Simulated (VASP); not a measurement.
# TiSi (Amm2) in VASP: single point with PBEsol

Aim: the single point of TiSi with PBEsol.

Program: VASP 6.6.1. These are calculated values, not measurements. Logs are shortened: lines on timing, memory, paths and dates and some standing lists are left out, and cuts for length are marked.

## 1. The crystal as given

The structure is orthorhombic, space group Amm2 (No. 38). Conventional cell: a = 3.799 Å, b = 3.613 Å, c = 4.279 Å, α = 90.00°, β = 90.00°, γ = 90.00°. Ti (site symmetry mm2) has 8 Si at 2.62 to 2.90 Å and 4 Ti at 2.80 Å as nearest neighbours. Around Si (site symmetry mm2) lie 8 Ti at 2.62 to 2.90 Å and 4 Si at 2.80 Å.

The cell comes from a database or a generator and needn't be the stable form of this composition.

## 2. Single point, PBEsol

Contents of INCAR:

```
PREC = Accurate ; ENCUT = 520
EDIFF = 1E-6 ; ISMEAR = 0
SIGMA = 0.15 ; LREAL = F
LASPH = T ; NELM = 100
ALGO = Fast ; ISIF = 2
LWAVE = F ; LCHARG = T
GGA = PS ; LELF = T
LVHAR = T ; NBANDS = 15
```

Contents of KPOINTS:

```
Automatic mesh
0
Gamma
  12 18 18
```

Contents of POSCAR:

```
TiSi
1.0
    3.7989490000      0.0000000000      0.0000000000
    0.0000000000      1.8066970000      2.1394810000
    0.0000000000     -1.8066970000      2.1394810000
Ti Si
1 1
Direct
    0.0000000000      0.0448360000      0.0448360000
    0.5000000000      0.5566640000      0.5566640000
```

Potentials or basis: VASP PAW PBE potentials, release 64 (Ti_sv, Si).

Launch:

```bash
$ cat potpaw_PBE.64/Ti_sv/POTCAR potpaw_PBE.64/Si/POTCAR > POTCAR
$ mpirun -np 1 vasp_std > vasp.out
```

OUTCAR:

```text
PREC = Accurate
   ENCUT = 520
   EDIFF = 1E-6
   ISMEAR = 0
   LREAL = F
   LASPH = T
   NELM = 100
   ISIF = 2
   GGA = PS

 ion  position               nearest neighbor table
   1  0.000  0.045  0.045-   2 2.62   2 2.62   2 2.62   2 2.62   2 2.82   2 2.82   2 2.90   2 2.90

   2  0.500  0.557  0.557-   1 2.62   1 2.62   1 2.62   1 2.62   1 2.82   1 2.82   1 2.90   1 2.90

  LATTYP: Found a base centered orthorhombic cell.
 ALAT       =     3.6133940000
 B/A-ratio  =     1.1841946934
 C/A-ratio  =     1.0513519976

  Lattice vectors:

 A1 = (   0.0000000000,   1.8066970000,  -2.1394810000)
 A2 = (   0.0000000000,   1.8066970000,   2.1394810000)
 A3 = (   3.7989490000,   0.0000000000,   0.0000000000)

Analysis of symmetry for initial positions (statically):
=====================================================================
 Subroutine PRICEL returns:
 Original cell was already a primitive cell.

 Routine SETGRP: Setting up the symmetry group for a
 base centered orthorhombic supercell.

 Subroutine GETGRP returns: Found  4 space group operations
 (whereof  4 operations were pure point group operations)
 out of a pool of  8 trial point group operations.

The static configuration has the point symmetry C_2v.

Analysis of symmetry for dynamics (positions and initial velocities):
=====================================================================
 Subroutine PRICEL returns:
 Original cell was already a primitive cell.

 Routine SETGRP: Setting up the symmetry group for a
 base centered orthorhombic supercell.

 Subroutine GETGRP returns: Found  4 space group operations
 (whereof  4 operations were pure point group operations)
 out of a pool of  8 trial point group operations.

The dynamic configuration has the point symmetry C_2v.

 Subroutine INISYM returns: Found  4 space group operations
 (whereof  4 operations are pure point group operations),
 and found     1 'primitive' translations

----------------------------------------------------------------------------------------

                                     Primitive cell

  volume of cell :      29.3689

  direct lattice vectors                    reciprocal lattice vectors
     3.798949000  0.000000000  0.000000000     0.263230699  0.000000000  0.000000000
     0.000000000  1.806697000  2.139481000     0.000000000  0.276748121  0.233701538
     0.000000000 -1.806697000  2.139481000     0.000000000 -0.276748121  0.233701538

  length of vectors
     3.798949000  2.800273736  2.800273736     0.263230699  0.362223593  0.362223593

  position of ions in fractional coordinates (direct lattice)
     0.000000000  0.044836000  0.044836000
     0.500000000  0.556664000  0.556664000

  ion indices of the primitive-cell ions
   primitive index   ion index
                 1           1
                 2           2

----------------------------------------------------------------------------------------

 KPOINTS: Automatic mesh

Automatic generation of k-mesh.
 Grid dimensions read from file:
 generate k-points for:   12   18   18

 Generating k-lattice:

  Cartesian coordinates                     Fractional coordinates (reciprocal lattice)
     0.021935892  0.000000000  0.000000000     0.083333333  0.000000000  0.000000000
     0.000000000  0.015374896  0.012983419     0.000000000  0.055555556  0.000000000
     0.000000000 -0.015374896  0.012983419     0.000000000  0.000000000  0.055555556

  Length of vectors
     0.021935892  0.020123533  0.020123533

  Shift w.r.t. Gamma in fractional coordinates (k-lattice)
     0.000000000  0.000000000  0.000000000

 Subroutine IBZKPT returns following result:
 ===========================================

 Found    637 irreducible k-points:

 Following reciprocal coordinates:
            Coordinates               Weight
  0.000000  0.000000  0.000000      1.000000
  0.083333  0.000000  0.000000      2.000000
  0.166667  0.000000  0.000000      2.000000
  0.250000  0.000000  0.000000      2.000000
  0.333333  0.000000  0.000000      2.000000
  0.416667  0.000000  0.000000      2.000000
[... 16 lines left out ...]
  0.083333  0.166667 -0.000000      8.000000
  0.166667  0.166667 -0.000000      8.000000
 [... further k-points ...]
   k-points           NKPTS =    637   k-points in BZ     NKDIM =    637   number of bands    NBANDS=     15
   number of dos      NEDOS =    301   number of ions     NIONS =      2
   total plane-waves  NPLWV =  16128
   dimension x,y,z NGX =    28 NGY =   24 NGZ =   24
   dimension x,y,z NGXF=    56 NGYF=   48 NGZF=   48
   ions per type =               1   1
   NGX,Y,Z   is equivalent  to a cutoff of  12.25, 14.25, 14.25 a.u.
   NGXF,Y,Z  is equivalent  to a cutoff of  24.51, 28.50, 28.50 a.u.
 SYSTEM =  unknown system
   PREC   = accura    normal or accurate (medium, high low for compatibility)
   ISTART =      0    job   : 0-new  1-cont  2-samecut
   ICHARG =      2    charge: 1-file 2-atom 10-const
   ISPIN  =      1    spin polarized calculation?
   LNONCOLLINEAR =      F non collinear calculations
   LSORBIT =      F    spin-orbit coupling
   LASPH  =      T    aspherical Exc in radial PAW
   ENCUT  =  520.0 eV  38.22 Ry    6.18 a.u.   7.06  5.21  5.21*2*pi/ulx,y,z
   NELM   =    100;   NELMIN=  2; NELMDL= -5     # of ELM steps
   EDIFF  = 0.1E-05   stopping-criterion for ELM
   LREAL  =      F    real-space projection
   EDIFFG = 0.1E-04   stopping-criterion for IOM
   NSW    =      0    number of steps for IOM
   IBRION =     -1    ionic relax: 0-MD 1-quasi-New 2-CG
   NFREE  =      0    steps in history (QN), initial steepest desc. (CG)
   ISIF   =      2    stress and relaxation
   ISYM   =      2    0-nonsym 1-usesym 2-fastsym
   POTIM  = 0.5000    time-step for ionic-motion
   TEBEG  =    0.0;   TEEND  =   0.0 temperature during run
   PSTRESS=    0.0 pullay stress
   NELECT =      16.0000    total number of electrons
   NUPDOWN=      -1.0000    fix difference up-down
   EMIN   =  10.00;   EMAX   =-10.00  energy-range for DOS
   EFERMI =   0.00;   METHOD = LEGACY
   ISMEAR =     0;   SIGMA  =   0.15  broadening in eV -4-tet -1-fermi 0-gaus
   EFERMI_NEDOS =   21; number of points for ismear=-14 and -15
   IALGO  =     68    algorithm
   IMIX   =      4    mixing-type and parameters
     AMIX     =   0.40;   BMIX     =  1.00
     AMIX_MAG =   1.60;   BMIX_MAG =  1.00
  volume/ion in A,a.u.               =      14.68        99.10
  Fermi-wavevector in a.u.,A,eV,Ry     =   1.337065  2.526686 24.323706  1.787742
  Thomas-Fermi vector in A             =   2.465642
   LORBIT       =      0    0 simple, 1 ext, 2 COOP (PROOUT), +10 PAW based schemes
   GGA     = PS    functional components
   LHFCALC =     F    Hartree Fock is set to
   AEXX    =    0.0000 exact exchange contribution
   IVDW    =     0    specifies the selected vdW correction
   LEPSILON=     F    determine dielectric tensor
   LRPA    =     F    only Hartree local field effects (RPA)
 non-spin polarized calculation
 RMM-DIIS sequential band-by-band and
 Gauss-broadening in eV      SIGMA  =   0.15
  energy-cutoff  :      520.00
  volume of cell :       29.37
 maximum number of plane-waves:       814
   NGX = 15   NGY = 11   NGZ = 11

 number of electron      16.0000003 magnetization

 Free energy of the ion-electron system (eV)
  ---------------------------------------------------
  ext. energy  EPLUGINS =         0.00000000
  ---------------------------------------------------
  free energy    TOTEN  =       -15.31441751 eV

  energy without entropy =      -15.30152497  energy(sigma->0) =      -15.30797124

 E-fermi :   9.9400     XC(G=0): -11.8174

 val. band max:        9.9366521806   @ k =   0.5000  -0.2222   0.1667
 cond. band min:       9.9404597751   @ k =   0.5000   0.1667   0.1667
 fundamental gap:      0.0038075945
 Fermi energy:         9.9399793783

 k-point     1 :       0.0000    0.0000    0.0000
  band No.  band energies     occupation
      1     -46.5110      2.00000
      2     -23.0214      2.00000
      3     -22.6153      2.00000
      4     -22.5022      2.00000
      5      -1.6943      2.00000
      6       7.5752      2.00000
      7       8.3698      2.00000
      8       8.8916      2.00000
      9      11.5844      0.00000
     10      12.2976      0.00000
     11      12.7632      0.00000
     12      15.1017      0.00000
     13      15.9410      0.00000
     14      16.3469      0.00000
     15      18.4944      0.00000

 k-point     2 :       0.0833    0.0000    0.0000
  band No.  band energies     occupation
      1     -46.5109      2.00000
      2     -23.0244      2.00000
      3     -22.6152      2.00000
      4     -22.5021      2.00000
      5      -1.6276      2.00000
      6       7.0012      2.00000
      7       8.8238      2.00000
      8       8.9103      2.00000
      9      11.4800      0.00000
     10      12.2447      0.00000
     11      12.7690      0.00000
     12      15.3019      0.00000
     13      16.0599      0.00000
     14      16.5699      0.00000
     15      18.3771      0.00000

 k-point     3 :       0.1667    0.0000    0.0000
  band No.  band energies     occupation
      1     -46.5105      2.00000
      2     -23.0324      2.00000
      3     -22.6149      2.00000
      4     -22.5018      2.00000
      5      -1.4342      2.00000
      6       6.0997      2.00000
      7       8.9623      2.00000
      8       9.4013      2.00000
      9      11.2332      0.00000
     10      12.1111      0.00000
     11      12.7847      0.00000
     12      15.8302      0.00000
     13      16.3784      0.00000
     14      17.1832      0.00000
     15      18.0733      0.00000
[... 343 lines left out ...]
 k-point    23 :       0.0833    0.1667   -0.0000
  band No.  band energies     occupation
      1     -46.4939      2.00000
      2     -23.0068      2.00000
      3     -22.7131      2.00000
      4     -22.5346      2.00000
      5      -1.0815      2.00000
      6       7.2579      2.00000
      7       8.4535      2.00000
      8       8.8293      2.00000
      9      11.8957      0.00000
     10      12.2237      0.00000
     11      12.3862      0.00000
     12      13.1724      0.00000
     13      16.1801      0.00000
     14      16.6675      0.00000
     15      20.0104      0.00000

 k-point    24 :       0.1667    0.1667   -0.0000
  band No.  band energies     occupation
      1     -46.4936      2.00000
      2     -23.0143      2.00000
      3     -22.7125      2.00000
      4     -22.5343      2.00000
      5      -0.9058      2.00000
      6       6.4378      2.00000
      7       8.6634      2.00000
      8       9.1293      2.00000
      9      11.6246      0.00000
     10      11.9855      0.00000
     11      12.3808      0.00000
     12      13.6454      0.00000
     13      16.4717      0.00000
     14      17.3435      0.00000
     15      19.8468      0.00000

 [... further k-points ...]
[... 5 lines left out ...]
  --------------------------------------------------------------------------------------
  -------------------------------------------------------------------------------------
  Total       -0.6989547     -0.7147349     -0.9849196      0.0000000      0.0000000      0.0000000
  in kB      -38.1304929    -38.9913600    -53.7309045      0.0000000      0.0000000      0.0000000
  external PRESSURE =     -43.6175858 kB  Pullay stress =       0.0000000 kB

 VOLUME and BASIS-vectors are now :
 -----------------------------------------------------------------------------
  energy-cutoff  :      520.00
  volume of cell :       29.37
      direct lattice vectors                 reciprocal lattice vectors
     3.798949000  0.000000000  0.000000000     0.263230699  0.000000000  0.000000000
     0.000000000  1.806697000  2.139481000     0.000000000  0.276748121  0.233701538
     0.000000000 -1.806697000  2.139481000     0.000000000 -0.276748121  0.233701538

 POSITION                                       TOTAL-FORCE (eV/Angst)
 -----------------------------------------------------------------------------------
      0.00000      0.00000      0.19185         0.000000      0.000000      0.037152
      1.89947      0.00000      2.38194         0.000000      0.000000     -0.037152
 -----------------------------------------------------------------------------------
    total drift:                               -0.000000      0.000000      0.000173

  FREE ENERGIE OF THE ION-ELECTRON SYSTEM (eV)
  ---------------------------------------------------
  free  energy   TOTEN  =       -15.3144175141 eV

  energy  without entropy=      -15.3015249662  energy(sigma->0) =      -15.30797124
```

It took 4.2 min on 1 thread of Intel Xeon Platinum 8488C (Sapphire Rapids), shared host; peak memory 0.38 GiB.

Results:

```
Free energy            : -15.3144 eV
Pressure               : -4.4 GPa
Largest force          : 0.037 eV/Å
Band gap on the k mesh : none (metal or under the smearing width)
```

Forces on the atoms (eV/Å):
```
Ti   0.000  0.000  0.037
Si   0.000  0.000 -0.037
```

Caveat: the PAW data sets were made with another functional, which shifts forces and pressure a little.
